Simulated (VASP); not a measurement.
# Sn (Immm) in VASP: a series of runs, part 4 of 4

VASP 6.6.1. Earlier steps stand in the parts before.

## 18. Single point, PBEsol (cell strained at random at fixed volume)

The input, INCAR:

```
PREC = Accurate
ENCUT = 520
EDIFF = 1E-7
ISMEAR = -1
SIGMA = 0.05
LREAL = False
LASPH = True
NELM = 80
ALGO = Normal
ISIF = 2
LWAVE = False
LCHARG = False
GGA = PS
NBANDS = 13
```

The input, KPOINTS:

```
Automatic mesh
0
Gamma
  11 11 11
```

The input, POSCAR:

```
Sn
1.0
   -1.6657680000      1.7656330000      2.2958090000
    1.7444190000     -1.7990580000      2.3792620000
    1.6823800000      1.8152120000     -2.3211890000
Sn
1
Direct
   -0.0049540000     -0.0116520000     -0.0033020000
```

Potentials or basis: VASP PAW PBE potentials, release 64 (Sn_d).

Command:

```
cat potpaw_PBE.64/Sn_d/POTCAR > POTCAR
mpirun -np 1 vasp_std > vasp.out
```

Run time: 3 min. Hardware: 1 thread of Intel Xeon Platinum 8259CL at 2.50GHz (Skylake/Cascade Lake), shared host; peak memory 0.34 GiB.

Results (log left out):

```yaml
Free_energy: -4.2082 eV
Pressure: -3.7 GPa
Band_gap_on_the_k_mesh: none (metal or under the smearing width)
```

Stress tensor (GPa, compression positive):
```
-2.84 -0.01 -0.57
-0.01 -4.58  0.15
-0.57  0.15 -3.54
```

Levels at points of the mesh, in eV from the Fermi level:
| k point | band 5 | band 6 | band 7 | band 8 | band 9 | band 10 |
| --- | --- | --- | --- | --- | --- | --- |
| (0.00, 0.00, 0.00) | -21.35 | -10.78 | 6.74 | 7.09 | 7.80 | 10.77 |

Caveat: the PAW data sets were made with another functional, which shifts forces and pressure a little.

## 19. Equation of state, PBEsol

This step only gathers the single runs of the series.

Results:

| Property | Result |
| --- | --- |
| Equilibrium volume | 26.57 Å³/atom (rough: see the caveat) |
| Bulk modulus at fixed shape and positions | 57 GPa (rough) |

Energy against volume, from the lowest point:
```tsv
volume (Å³/atom)	energy (meV/atom)
26.953	0.00
27.526	4.71
28.100	12.98
28.673	24.41
29.247	38.61
29.820	55.27
30.394	74.09
```

Caveat: the minimum lies near or beyond the end of the volumes run; the cell was scaled at fixed shape and fractional positions, which overstates the stiffness of a crystal with free parameters, most of all of layers and chains; the PAW data sets were made with another functional, which shifts forces and pressure a little.

## 20. The runs side by side

| task | level | cell | ladder | gap on the mesh (eV) | pressure (GPa) |
| --- | --- | --- | --- | --- | --- |
| single point | PBE | as given | - | none | -1.1 |
| single point | PBE | cell strained at random at fixed volume | - | none | -1.1 |
| equation of state | PBE | as given | - | - | - |
| single point | PBEsol | as given | free | none | -3.7 |
| single point | PBEsol | cell strained at random at fixed volume | free | none | -3.7 |
| equation of state | PBEsol | as given | free | - | - |

Alike in all rows: potentials or basis VASP PAW PBE potentials, release 64 (Sn_d); no spin polarisation; k mesh 11 × 11 × 11; cutoff (eV) 520; smearing fermi-dirac 0.05 eV.

Caveats: the PAW data sets were made with another functional, which shifts forces and pressure a little (some runs); the cell was scaled at fixed shape and fractional positions, which overstates the stiffness of a crystal with free parameters, most of all of layers and chains (some runs); the minimum lies near or beyond the end of the volumes run (some runs).

Total energies depend on the potentials used, so only differences within one code and one set of settings carry meaning.
